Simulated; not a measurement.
# CuBiPbS3 (Aikinite): properties at the relaxed cell

An exercise on one series of results from a longer session: the logs are not shown, and one member is left open.

Computed with an electronic-structure code (DFT PBE+D3(BJ), scalar-relativistic, plane waves, PAW, unless a step's input says otherwise).

## The system as given

Symmetry: Pnma, No. 62, orthorhombic system. The conventional cell has a = 11.537 Å, b = 4.015 Å, c = 11.184 Å, α = 90.00°, β = 90.00°, γ = 90.00°. Cu (site symmetry m) has 4 S at 2.30 to 2.39 Å as nearest neighbours. Around Bi (site symmetry m) lie 6 S at 2.72 to 3.04 Å. Around Pb (site symmetry m) lie 7 S at 2.93 to 3.20 Å and 3 Cu at 3.24 to 3.32 Å. Around S (site symmetry m) lie 2 Cu at 2.32 Å and 1 Bi at 2.72 Å and 2 Pb at 2.97 Å. S (site symmetry m) has 1 Cu at 2.30 Å and 2 Bi at 2.88 Å and 3 Pb at 2.93 to 3.03 Å as nearest neighbours. S (site symmetry m) is surrounded by 1 Cu at 2.39 Å and 3 Bi at 2.78 to 3.04 Å and 2 Pb at 3.20 Å.

Coordinates:

```cif
data_structure
_symmetry_space_group_name_H-M 'Pnma'
_symmetry_Int_Tables_number 62
_cell_length_a 11.5375
_cell_length_b 4.0148
_cell_length_c 11.1839
_cell_angle_alpha 90.000
_cell_angle_beta 90.000
_cell_angle_gamma 90.000
_cell_volume 518.05
loop_
_atom_site_label
_atom_site_type_symbol
_atom_site_symmetry_multiplicity
_atom_site_Wyckoff_symbol
_atom_site_fract_x
_atom_site_fract_y
_atom_site_fract_z
_atom_site_occupancy
Cu1 Cu 4 c 0.23499 0.25000 0.20772 1
Bi1 Bi 4 c 0.00751 0.25000 0.68217 1
Pb1 Pb 4 c 0.82597 0.25000 0.01094 1
S1 S 4 c 0.71434 0.25000 0.70160 1
S2 S 4 c 0.04563 0.25000 0.14206 1
S3 S 4 c 0.38040 0.25000 0.05553 1
```

It is the result of an earlier relaxation at this level (volume 21.59 Å³/atom; gap on the mesh: 0.56 eV).

Set-up of the first run:

input.yaml

```yaml
crystal:
  lattice:
    - [11.5374927678, 0.0, 0.0]
    - [0.0, 4.0148356993, 0.0]
    - [0.0, 0.0, 11.183887665]
  atoms:
    - { symbol: Cu, position: [0.2349941229, 0.25, 0.2077166118] }
    - { symbol: Cu, position: [0.2650058771, 0.75, 0.7077166118] }
    - { symbol: Cu, position: [0.7349941229, 0.25, 0.2922833882] }
    - { symbol: Cu, position: [0.7650058771, 0.75, 0.7922833882] }
    - { symbol: Bi, position: [0.0075087077, 0.25, 0.6821686455] }
    - { symbol: Bi, position: [0.4924912923, 0.75, 0.1821686455] }
    - { symbol: Bi, position: [0.5075087077, 0.25, 0.8178313545] }
    - { symbol: Bi, position: [0.9924912923, 0.75, 0.3178313545] }
    - { symbol: Pb, position: [0.8259706182, 0.25, 0.0109396701] }
    - { symbol: Pb, position: [0.6740293818, 0.75, 0.5109396701] }
    - { symbol: Pb, position: [0.3259706182, 0.25, 0.4890603299] }
    - { symbol: Pb, position: [0.1740293818, 0.75, 0.9890603299] }
    - { symbol: S, position: [0.7143391931, 0.25, 0.7016008201] }
    - { symbol: S, position: [0.7856608069, 0.75, 0.2016008201] }
    - { symbol: S, position: [0.2143391931, 0.25, 0.7983991799] }
    - { symbol: S, position: [0.2856608069, 0.75, 0.2983991799] }
    - { symbol: S, position: [0.0456283941, 0.25, 0.1420610831] }
    - { symbol: S, position: [0.4543716059, 0.75, 0.6420610831] }
    - { symbol: S, position: [0.5456283941, 0.25, 0.3579389169] }
    - { symbol: S, position: [0.9543716059, 0.75, 0.8579389169] }
    - { symbol: S, position: [0.3803970912, 0.25, 0.0555332396] }
    - { symbol: S, position: [0.1196029088, 0.75, 0.5555332396] }
    - { symbol: S, position: [0.8803970912, 0.25, 0.4444667604] }
    - { symbol: S, position: [0.6196029088, 0.75, 0.9444667604] }
basis:
  ecutwfc: 420
kpoints:
  mp_grid: { grid: [4, 10, 4] }
hamiltonian:
  xc: pbesol
scf:
  occupations: { method: gaussian, width: 0.02 }
output:
  forces: true
  stress: true
  eigenvalues: true
relax:
  adjacent_minimum: "off"
  f_tol: 0.005
  max_steps: 50
  cell: { stress_tol: 0.05 }
```

Run with:

```bash
dft run input.yaml --threads 8 --pin off --max-ram 22528MiB --backend cpu --events-out ev --progress --plain --runs-dir out
```

Among the steps run: The cell under PBEsol; The cell under PBE; The cell under LDA; Relaxing with r2SCAN.

One of the session's tables, all rows but one given; the rest of the session is left out.

It belongs to the step «One structure, several functionals». 

| functional | a (Å) | b (Å) | c (Å) | volume (Å³/atom) | gap on the mesh (eV) |
| --- | --- | --- | --- | --- | --- |
| PBE+D3(BJ) | 11.537 | 4.015 | 11.184 | 21.59 | 0.56 |
| PBEsol | 11.530 | 3.997 | 11.157 | 21.42 | 0.51 |
| PBE | 11.931 | 4.061 | 11.328 | 22.87 | 0.67 |
| LDA | ? | ? | ? | ? | ? |
| r2SCAN | 11.780 | 4.038 | 11.324 | 22.44 | 0.85 |

Q: Estimate the row for LDA from the others.

As computed: a (Å): 11.392; b (Å): 3.962; c (Å): 11.065; volume (Å³/atom): 20.81; gap on the mesh (eV): 0.45. In the column «a (Å)» it is the lowest.

To keep in mind: Warnings in the runs' records: relaxed geometry near dispersion switch.

Wall time of the runs with 24 atoms in the input, where recorded: PBE+D3(BJ) cell relaxation, 77 s; LDA cell relaxation, 7.4 min; PBEsol cell relaxation, 7.9 min; PBE cell relaxation, 9.2 min; r2SCAN cell relaxation, 16 min. They ran on 8 threads of AMD EPYC 7R43 (Zen 3) or Intel Xeon 6975P-C (Granite Rapids). This isn't a like-for-like benchmark. The hosts were shared, and the program was a development build.
